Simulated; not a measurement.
# InTe (Fm-3m): notebook

Aim: see how the results for InTe move with the level of theory and the settings. Levels: RPBE+D3(BJ), BLYP+D3(BJ), HSE06+D4, r2SCAN+D3(BJ)-ATM. Tasks: elastic constants, band structure.

All numbers are computed with an electronic-structure code; they aren't measurements. Logs are shortened: lines on timing, memory, paths and dates and some standing lists are left out, and cuts for length are marked.

## (1) The structure

The structure is cubic, space group Fm-3m (No. 225). The conventional cell has a = 6.160 Å, b = 6.160 Å, c = 6.160 Å, α = 90.00°, β = 90.00°, γ = 90.00°. Te (site symmetry m-3m) has 6 In at 3.08 Å as nearest neighbours. In (site symmetry m-3m) is surrounded by 6 Te at 3.08 Å.

## (2) Elastic constants, RPBE+D3(BJ)

Contents of input.yaml:

```yaml
crystal:
  lattice:
    - [0.0, 3.08, 3.08]
    - [3.08, 0.0, 3.08]
    - [3.08, 3.08, 0.0]
  atoms:
    - { symbol: Te, position: [0.5, 0.5, 0.5] }
    - { symbol: In, position: [0.0, 0.0, 0.0] }
hamiltonian:
  xc: rpbe
  pseudopotentials: { kind: paw, core: large }
  dispersion: d3bj
kpoints:
  mp_grid: { grid: [6, 6, 6] }
scf:
  occupations: { method: fermi_dirac, width: 0.05 }
output:
  forces: true
  stress: true
elastic:
  mode: relaxed_ion
  stencil: two_point
```

Potentials or basis: built-in PAW large core.

On the command line:

```sh
> dft run input.yaml --threads 1 --pin off --max-ram 2560MiB --backend cpu --events-out ev --progress --plain --runs-dir out
```

The log of the run:

```text
Warning: RAYON_NUM_THREADS=1 ignored (pool sized by the plan → 1); use --threads N
Engine: dft, aarch64-unknown-linux-gnu
Pseudopotentials: kind: paw
Pseudopotential: Te, paw, valence charge 6, recommended cutoff 420 eV (normal), Te.paw#standard-large-core
Pseudopotential: In, paw, valence charge 13, recommended cutoff 420 eV (normal), In.paw
Functional definition: RPBE
  parameter kappa = 0.804
  parameter beta = 0.06672455060314922
  exchange = rpbe_x(kappa = kappa, mu = beta*pi^2/3)
  correlation = pbe_c(beta = beta)
Crystal: 2 atoms, lattice volume = 58.436 Å³
Basis set: ecut = 420 eV, 1139 PW (Γ), exchange–correlation on 60×60×60 points (8 copies of the dense FFT grid, shifted against one another)
Bands: 14, of which v1, the nominal top of the filled ones, is band 10 counted from 1 (9 counted from 0)
Symmetry: 48 space group operations
Space group: Fm-3m (ITA 225), of the structure as read, at distance tolerance 3.9e-5 Å
k-points: 16 of 216
Non-local potential: Te, projectors of the file, l = 0: 2, l = 1: 2, l = 2: 2, l = 3: 1
Non-local potential: In, projectors of the file, l = 0: 2, l = 1: 2, l = 2: 2, l = 3: 2
PAW form: soft (Blöchl's): semilocal exchange-correlation on the pseudo side does not see the compensation charge
PAW frozen core: Te, regenerated for the run's functional, and the local potential with it (the file was generated under x = pbe(κ = 0.804, μ = 0.2195149727645171), c = pbe(β = 0.06672455060314922))
PAW frozen core: In, regenerated for the run's functional, and the local potential with it (the file was generated under x = pbe(κ = 0.804, μ = 0.2195149727645171), c = pbe(β = 0.06672455060314922))
PAW one-centre angular grid: Te, 194 points (default); XC on 64 Gauss nodes
PAW one-centre angular grid: In, 590 points (default); XC on 64 Gauss nodes
Initial density: superposition of atomic densities (chi_scale 0.1, normalization cell, long waves kept (reshape's long-wave potential 0.00 eV rms))
Initial wavefunctions: pseudopotential atomic-orbital guess
Functional: x = rpbe, c = pbe(β = 0.06672455060314922)
SCF iter   1: F=—  HF=-10564.492470 eV  |F-HF|=—  |Δ(HF+E_count)|=         —  Δρ=1.47e-2  dr2=9.62e-2  ethr=3.10e-3  ⟨swp⟩=6.4  Hψ=1436  notcnv=0
preconditioner: auto → Kerker (q_TF=auto, 2.262 Å⁻¹)  [metal: Δε(μ)=0.034 eV  Ē_g=14.340 eV  σ=0.050 eV  W_gap=0.16  n_scr=14 (ndim 8)  ℏωp=21.2 eV  f_vac=0.000  D(μ)=2.48/eV (n_scr^D=14)]
SCF iter   2: F=—  HF=-10564.493321 eV  |F-HF|=—  |Δ(HF+E_count)|=   8.51e-4  Δρ=9.13e-3  dr2=3.83e-2  ethr=5.06e-4  ⟨swp⟩=1.7  Hψ=366  notcnv=0
SCF iter   3: F=—  HF=-10564.500354 eV  |F-HF|=—  |Δ(HF+E_count)|=   7.03e-3  Δρ=1.38e-3  dr2=1.28e-3  ethr=2.01e-4  ⟨swp⟩=2.6  Hψ=357  notcnv=0
SCF iter   4: F=—  HF=-10564.501846 eV  |F-HF|=—  |Δ(HF+E_count)|=   1.49e-3  Δρ=5.16e-4  dr2=1.54e-4  ethr=6.75e-6  ⟨swp⟩=2.1  Hψ=353  notcnv=0
SCF iter   5: F=—  HF=-10564.502053 eV  |F-HF|=—  |Δ(HF+E_count)|=   2.06e-4  Δρ=1.90e-4  dr2=3.26e-5  ethr=8.08e-7  ⟨swp⟩=2.1  Hψ=372  notcnv=0
SCF iter   6: F=—  HF=-10564.502099 eV  |F-HF|=—  |Δ(HF+E_count)|=   4.66e-5  Δρ=6.44e-5  dr2=3.46e-6  ethr=1.72e-7  ⟨swp⟩=2.9  Hψ=387  notcnv=0
SCF iter   7: F=—  HF=-10564.502104 eV  |F-HF|=—  |Δ(HF+E_count)|=   5.18e-6  Δρ=6.65e-6  dr2=2.46e-8  ethr=1.82e-8  ⟨swp⟩=2.0  Hψ=361  notcnv=0
[... 60 lines left out ...]
--- Per-component energies (eV) ---
  E_band       = -33.569671
  E_kinetic    = 308.437398
  E_local      = -1334.035011  (includes V_loc(G=0)·N_el)
  E_nonlocal   = 405.031388
  E_hartree    = 534.799749
  E_xc         = -570.107786
  E_vxc        = -180.491787  (∫ρ·V_xc dr)
  E_paw        = -8607.501560  (= ΣΔE_a)
  E_vpaw       = -302.111181  (= ΣTr[D̂ρ^β])
  E_aug_tail   = 0.000026  (compensation charges beyond the density's cutoff)
  E_ewald      = -1297.247996
  E_disp       = -3.874610  (pairwise vdW)
  E_core_change = 0.014749  (= ΣΔE_core)
  E_smearing   = -0.018448  (= −TS)
  E_closure    = 0.000000  (closes the sum)
  Σ components = -10564.502103   (vs F -10564.502103, Δ=0.00e0)
--- Forces (eV/Å), atoms counted from 1 ---
  atom   1  Te     0.00000000    -0.00000000    -0.00000000
  atom   2  In    -0.00000000     0.00000000     0.00000000
  max |Σ_I F_I| component: 4.50e-30 eV/Å
--- Stress (GPa, compression-positive) ---
      -10.773379       0.000000       0.000000
        0.000000     -10.773379      -0.000000
       -0.000000       0.000000     -10.773379
  P = ⅓ Tr σ = -10.7734 GPa (-107.734 kbar)
--- Band table (eV; the first three rows and the last of 16) ---
  k-point 0: bands = ["-6.3143", "-6.3143", "-6.2937", "-6.2937", "-6.2937", "-4.1607", "6.3325", "6.7991", "6.7991", "6.7991", "13.8229", "13.8229", "13.8229", "14.0004"]
  k-point 1: bands = ["-6.3216", "-6.3216", "-6.2937", "-6.2876", "-6.2876", "-3.9349", "4.2991", "6.8352", "6.8352", "8.4962", "12.3741", "12.4594", "12.4594", "14.2032"]
  k-point 2: bands = ["-6.3380", "-6.3380", "-6.2945", "-6.2735", "-6.2735", "-3.3702", "2.3517", "6.9538", "6.9538", "9.4332", "11.0047", "11.0047", "11.1256", "15.3296"]
  k-point 15: bands = ["-6.4653", "-6.3145", "-6.2981", "-6.2681", "-6.2518", "-2.3849", "3.1873", "3.5733", "4.5178", "7.7091", "12.3290", "12.5255", "15.1414", "15.9730"]
--- Elastic constants: 2 strain directions × 2 members + reference (group order 48) ---
  dense FFT box of the reference and of every strained cell: 30×30×30
  strains applied: 11, 23; error gains: componentwise 1.00 (the most a stress slope's error grows in a printed constant), spectral 1.73 (1 for all six strains in a standard setting)
  pairwise dispersion correction: d3bj (s6 = 1.0, s8 = 0.8318, a1 = 0.182, a2_bohr = 4.0094), with the weights of each atom's references fixed at the reference crystal's, and the forces and stress that the weights' published response gives there kept as a pressure on the atom's counted neighbours (hamiltonian.dispersion)
  C = ∂σ_k/∂η_j (tension-positive GPa; Voigt order 11 22 33 23 13 12):
        57.188     11.222     11.222      0.000      0.000     -0.000
        11.222     57.188     11.222     -0.000      0.000      0.000
        11.222     11.222     57.188      0.000     -0.000     -0.000
        -0.000      0.000     -0.000     -3.759      0.000     -0.000
         0.000     -0.000      0.000      0.000     -3.759     -0.000
        -0.000      0.000     -0.000      0.000      0.000     -3.759
  reference stress σ⁰ (GPa):     10.773     10.773     10.773      0.000      0.000     -0.000
  C* (energy form; C + prestress term) asymmetry max|C*_kj − C*_jk| = 7.105e-15 GPa — a small one proves nothing (zero by symmetry where the batch's group is 432, −43m or m−3m); a large one is finite-difference/SCF noise where every solve meets its electron count
  moduli (Voigt/Reuss/Hill, GPa): K = 26.54/26.54/26.54   G = 6.94/-7.03/-0.05   E = -0.14   ν = 0.501
  mechanically stable: NO (min eigenvalue of sym C = -3.76 GPa)
  strain η (Voigt 11):  stress-route row diagonal C_11 = 57.19 GPa, energy-path curvature d²(F+E_count+ΔE)/dδ²/Ω₀ = 57.21 GPa
         δ    σ_11 (GPa)             F (eV)   n_scf  n_hpsi   n_pw
    -2.000e-3      10.6584      -10564.5099196       8    8767   1158   relax 0 steps, max|allowed force component| 1.37e-29 eV/Å
     2.000e-3      10.8872      -10564.4942041       6    7457   1159   relax 0 steps, max|allowed force component| 4.44e-31 eV/Å
  strain η (Voigt 23):  stress-route row diagonal C_44 = -3.76 GPa, energy-path curvature d²(F+E_count+ΔE)/dδ²/Ω₀ = -9.12 GPa
         δ    σ_23 (GPa)             F (eV)   n_scf  n_hpsi   n_pw
    -2.000e-3       0.0075      -10564.5021128       8   13043   1158   relax 0 steps, max|allowed force component| 1.15e-30 eV/Å
     2.000e-3      -0.0075      -10564.5021128       6   11420   1158   relax 0 steps, max|allowed force component| 5.65e-30 eV/Å
```

elastic.tsv:

```text
[... 18 lines left out ...]
6	-7.0997484054e-30	8.6774699574e-30	-2.3665827157e-30	2.5722579630e-48	5.1445159259e-48	-3.7593592245e0	-2.0845000647e-16	-2.0845000647e-16	-2.0845000647e-16	2.5722579630e-48	5.1445159259e-48	-3.7593592245e0	-7.5435386372e-34	1.1395289955e-33	3.8518598888e-34	-1.3332204675e-50	-2.6664409350e-50	1.9485038962e-2
```

Run time: 12 s. Hardware: 1 thread of Arm Neoverse V1, shared host; peak memory 0.34 GiB.

Results:

```yaml
Free_energy: -10564.5021 eV
Pressure: -10.8 GPa
Band_gap_on_the_k_mesh: none (metal or under the smearing width)
Elastic_constants_C11_C12_C44: 57, 11, -4 GPa
Voigt_bulk_modulus: 27 GPa
```

Levels at points of the mesh, in eV from the Fermi level:
| k point | band 5 | band 6 | band 7 | band 8 | band 9 | band 10 | band 11 | band 12 | band 13 | band 14 |
| --- | --- | --- | --- | --- | --- | --- | --- | --- | --- | --- |
| (0.00, 0.00, 0.00) | -14.61 | -12.48 | -1.99 | -1.52 | -1.52 | -1.52 | 5.50 | 5.50 | 5.50 | 5.68 |
| (0.00, 0.00, -0.50) | -14.59 | -11.31 | -6.84 | -1.27 | -1.27 | 1.33 | 2.11 | 2.11 | 2.31 | 8.90 |
| (0.00, -0.50, -0.50) | -14.57 | -10.69 | -5.13 | -3.82 | -3.16 | -3.16 | 2.92 | 7.09 | 7.09 | 8.29 |

Elastic tensor in Voigt notation (GPa, in the Cartesian axes of the cell as first typed):
```
57 11 11  0  0  0
11 57 11  0  0  0
11 11 57  0  0  0
 0  0  0 -4  0  0
 0  0  0  0 -4  0
 0  0  0  0  0 -4
```

Caveat: the cell is more than 3 GPa from zero pressure, which shifts response properties; the elastic tensor has a negative eigenvalue, so either the cell is unstable as it stands or the mesh is too thin; this set keeps more shells in the core, which shifts pressures and gaps; pairwise dispersion overbinds metals, which lowers pressure and volume; the PAW data sets come from PBE, with cores solved anew for the run's functional, which leaves a small shift of forces and pressure. The run has no spin-orbit coupling, so splittings on Te are missing.

[end of part 1 of 3]
